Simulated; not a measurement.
**Trial inputs on MgBr2**

The reference input for the program (plane-wave DFT with PAW):

```yaml
crystal:
  lattice:
    - [3.8574693346, 0.0, 0.0]
    - [-1.9287346673, 3.340666438, 0.0]
    - [0.0, 0.0, 6.40192218]
  atoms:
    - { symbol: Mg, position: [0.0, 0.0, 0.0] }
    - { symbol: Br, position: [0.33333333, 0.66666667, 0.23347631] }
    - { symbol: Br, position: [0.66666667, 0.33333333, 0.76652369] }
basis:
  ecutwfc: 420
kpoints:
  mp_grid: { grid: [6, 6, 2] }
hamiltonian:
  xc: pbe
scf:
  occupations: { method: gaussian, width: 0.1 }
output:
  forces: true
  stress: true
  eigenvalues: true
```

Command:

```bash
dft run input.yaml --threads 1 --pin off --max-ram 1331MiB --backend cpu --events-out ev --progress --plain --runs-dir out
```

The run converges in 6 SCF iterations on 14 irreducible k-points: pressure 1.04 GPa, largest force 0.056 eV/Å, gap on the sampled k-points 4.35 eV.

The inputs are trials, many of them unsound on purpose. Their numbers show the effect of the settings and aren't properties of the material. Each trial's input is given as a difference from the reference's; energies are extrapolated to zero smearing where there is one, and pressure is positive in compression. Charged cells sit in a uniform background, and their pressures hang on that convention.

Trial 1 (one atom moved):

```diff
 crystal:
   atoms:
-    - { symbol: Mg, position: [0.0, 0.0, 0.0] }
+    - { symbol: Mg, position: [0.0748353673, 0.1496707346, 0.0] }
 basis:
-  ecutwfc: 420
+  ecutwfc: 340
 scf:
-  occupations: { method: gaussian, width: 0.1 }
+  occupations: { method: tetrahedron }
```

The run converges in 5 SCF iterations on 26 irreducible k-points: energy 151 meV per atom above the reference, pressure 4.62 GPa, largest force 2.140 eV/Å, gap on the sampled k-points 4.32 eV. It warns that the printed bands weren't solved further after the SCF; that the cutoff lies under the recommended one, 420 eV for these potentials; that forces and stress under tetrahedra may miss the energy's slope.

Trial 2:

```diff
 basis:
+  xc_grid: 1
```

The run converges in 6 SCF iterations on 14 irreducible k-points: energy 0.02 meV per atom below the reference, pressure 1.04 GPa, largest force 0.056 eV/Å, gap on the sampled k-points 4.35 eV.

Trial 3 (volume scaled):

```diff
 crystal:
   lattice:
-    - [3.8574693346, 0.0, 0.0]
-    - [-1.9287346673, 3.340666438, 0.0]
-    - [0.0, 0.0, 6.40192218]
+    - [4.0414303235, 0.0, 0.0]
+    - [-2.0207151617, 3.4999813278, 0.0]
+    - [0.0, 0.0, 6.7072269882]
-basis:
-  ecutwfc: 420
+basis: {}
 kpoints:
-  mp_grid: { grid: [6, 6, 2] }
+  mp_grid: { grid: [4, 1, 2] }
 scf:
-  occupations: { method: gaussian, width: 0.1 }
+  occupations: { method: gaussian, width: "0.01 Ry" }
+  n_extra_bands: 3
+  mixing:
+    algorithm: broyden
+    beta: 0.18
+    ndim: 1
+    preconditioner: kerker
+    q_tf: 0.79
+  convergence: { dr2_threshold: "1e-13 eV" }
+  max_iter: 67
```

The run converges in 31 SCF iterations on 6 irreducible k-points: energy 700 meV per atom above the reference, pressure 2.25 GPa, largest force 0.480 eV/Å, gap on the sampled k-points 3.71 eV. It warns that the mesh lowers the symmetry.

Trial 4 (origin moved):

```diff
 crystal:
   atoms:
-    - { symbol: Mg, position: [0.0, 0.0, 0.0] }
-    - { symbol: Br, position: [0.33333333, 0.66666667, 0.23347631] }
-    - { symbol: Br, position: [0.66666667, 0.33333333, 0.76652369] }
+    - { symbol: Mg, position: [0.83, 0.515, 0.277] }
+    - { symbol: Br, position: [1.1633333333, 1.1816666667, 0.51047631] }
+    - { symbol: Br, position: [1.4966666667, 0.8483333333, 1.04352369] }
+total_charge: 0.25
 basis:
+  precision: f64
 scf:
-  occupations: { method: gaussian, width: 0.1 }
+  occupations: { method: methfessel_paxton, width: 0.008 }
```

The run converges in 7 SCF iterations on 14 irreducible k-points: pressure 1.04 GPa (with the neutralising background of the charged cell), largest force 0.054 eV/Å, no gap.

Trial 5:

```diff
 basis:
+  xc_grid: 1
 hamiltonian:
-  xc: pbe
+  xc: pbesol
```

The run converges in 6 SCF iterations on 14 irreducible k-points: pressure -0.52 GPa, largest force 0.048 eV/Å, gap on the sampled k-points 4.21 eV.

Trial 6:

```diff
 basis:
-  ecutwfc: 420
+  ecutwfc: 60
+  precision: f64
 kpoints:
-  mp_grid: { grid: [6, 6, 2] }
+  mp_grid: { grid: [6, 6, 4], shift: [0.25, 0.25, 0.25] }
 scf:
+  max_iter: 64
```

It warns that the cutoff lies under the recommended one, 420 eV for these potentials; that the mesh lowers the symmetry. The SCF settles after 10 iterations, but the program refuses the result:

```text
Error: refused after 10 iterations: one_centre_occupation = 2.44e0 (threshold 2.00e0); read on the Mg atom at site 0 (counted from 0), in its partial waves of l = 1. The loop had accepted its state. The figure is how many electrons the atom's PAW partial-wave expansion lays in one spin orbital inside its sphere …
```

Run times: 7 timed runs behind this (inputs of 3 atoms; 1 unconverged or failed) lasted 2.5 to 4.1 s of wall time each (median 3.2 s), on one thread (processor not recorded). For example: PBEsol single point, 2.5 s; PBE single point (5 runs), 2.7 to 4.1 s each. The times give a sense of scale, and aren't a controlled comparison. The program was a development build.
